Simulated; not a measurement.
YSe: do energies and stresses tell the same story?

Level of theory: DFT r2SCAN, scalar-relativistic, plane waves, PAW.

Plane waves to 500 eV, a k mesh through Γ of 12×12×12 on the computed 2-atom cell and Gaussian smearing (0.10 eV); no spin polarisation.

Relaxed cell: Fm-3m, a = 5.759 Å, b = 5.759 Å, c = 5.759 Å, α = 90.00°, β = 90.00°, γ = 90.00°, 2 atoms in the primitive cell. Whether it is the stable form of this composition wasn't checked.

Energies at zero smearing and pressures from the stress tensor, at volumes with shape and atoms relaxed:
| V (Å³/atom) | E − E(first) (meV/atom) | P (GPa) |
| --- | --- | --- |
| 21.011 | 0.00 | 14.16 |
| 21.727 | -53.06 | 9.72 |
| 22.443 | -87.79 | 5.95 |
| 23.160 | -106.93 | 2.73 |
| 23.876 | -112.80 | 0.00 |
| 24.592 | -107.35 | -2.33 |
| 25.308 | -92.30 | -4.32 |
| 26.263 | -59.70 | -6.51 |

Question: Check P = −dE/dV between neighbouring volumes, and get the bulk modulus from the pressures alone.

Answer: With 1 eV/Å³ = 160.2 GPa:
| middle V (Å³/atom) | −ΔE/ΔV (GPa) | mean P (GPa) |
| --- | --- | --- |
| 21.369 | 11.869 | 11.943 |
| 22.085 | 7.768 | 7.834 |
| 22.801 | 4.281 | 4.339 |
| 23.518 | 1.312 | 1.364 |
| 24.234 | -1.217 | -1.169 |
| 24.950 | -3.368 | -3.325 |
| 25.786 | -5.468 | -5.411 |

The two differ by 0.07 GPa at most. The mean of two end pressures misses the average over a step by about ΔV² P″/12, up to 0.06 GPa here; with that taken off 0.02 GPa remains. Around V = 23.876 Å³/atom, the two neighbours give B = −V ΔP/ΔV = 23.876 × 5.07 / 1.433 = 84.4 GPa, against B0 = 84.1 GPa from the Birch–Murnaghan fit of the energies.

Spin polarisation was left out, and a magnetic state may lie lower.

Wall times with 2 atoms in the input, where recorded: r2SCAN single point (8 runs), 7 to 35 s each; r2SCAN cell relaxation, 39 s. They ran on one thread of Arm Neoverse V1. Launch command: `dft run input.yaml --threads 1 --pin off --max-ram 2560MiB --backend cpu --events-out ev --progress --plain --runs-dir out`. The times give a sense of scale, and aren't a controlled comparison. The hosts were shared, so the times are rough. The program was a development build.
